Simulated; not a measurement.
BN under changes of volume

One of the cells (9.145 Å³/atom); the others are scaled copies at fixed shape and fractional positions:

```xyz
2
Lattice="1.2511 0.7223 3.3729 -1.2511 0.7223 3.3729 0.0000 -1.4447 3.3729" Properties=species:S:1:pos:R:3 pbc="T T T"
N     0.0000    0.0000    6.7517
B     0.0000    0.0000    0.0033
```

The cell is a database's computed one.

```yaml
Program: an electronic-structure code
Functional: r2SCAN
Potentials_or_basis: all-electron LAPW, scalar-relativistic
Cutoff: 524 eV (chosen from the basis error)
Basis_error_allowed: 0.001 eV/atom
k_mesh: 12 × 12 × 12
Occupations: fermi-dirac, width 0.05 eV
Spin: no spin polarisation
```

| volume (Å³/atom) | energy over the lowest point (meV/atom) | pressure (GPa) | gap on the mesh (eV) | largest force (eV/Å) |
| --- | --- | --- | --- | --- |
| 8.596 | 26.40 | 16.5 | 4.87 | 0.004 |
| 8.779 | ? | ? | ? | ? |
| 8.962 | 2.49 | 4.8 | 4.82 | 0.007 |
| 9.145 | 0.00 | -0.3 | 4.80 | 0.008 |
| 9.328 | 3.09 | -5.0 | 4.77 | 0.009 |
| 9.510 | 11.29 | -9.3 | 4.74 | 0.011 |
| 9.693 | 24.12 | -13.2 | 4.72 | 0.012 |

Question: What does the run at 8.779 Å³/atom give?

Answer: Energy over the lowest point 11.09 meV/atom; pressure 10.4 GPa; gap on the mesh 4.85 eV; largest force 0.006 eV/Å.

Worked out: A Birch-Murnaghan fit of order 3 (a polynomial in V^(-2/3)) to the other rows has its minimum at 9.13 Å³/atom with B0 = V·E''(V) = 246 GPa and B' = 3.5 at fixed shape and positions, which overstates the stiffness. It gives 11.09 meV/atom at 8.779 Å³/atom, against the run's 11.09, and -dE/dV = 10.4 GPa, against 10.4. A straight line through the other rows of the gap, of slope -1.27 eV per unit of ln V, gives 4.85 eV, against the run's 4.85.

Energies are extrapolated to zero smearing.

A mesh can miss the band edges.

Run times: 7 timed runs behind this (r2SCAN single point; inputs of 2 atoms) needed 40 to 42 s of wall time each (median 42 s), on one thread of Arm Neoverse V1. Launch command: `dft run input.yaml --threads 1 --pin off --max-ram 3072MiB --backend cpu --events-out ev --progress --plain --runs-dir out`. The hosts were shared, and the program was a development build.
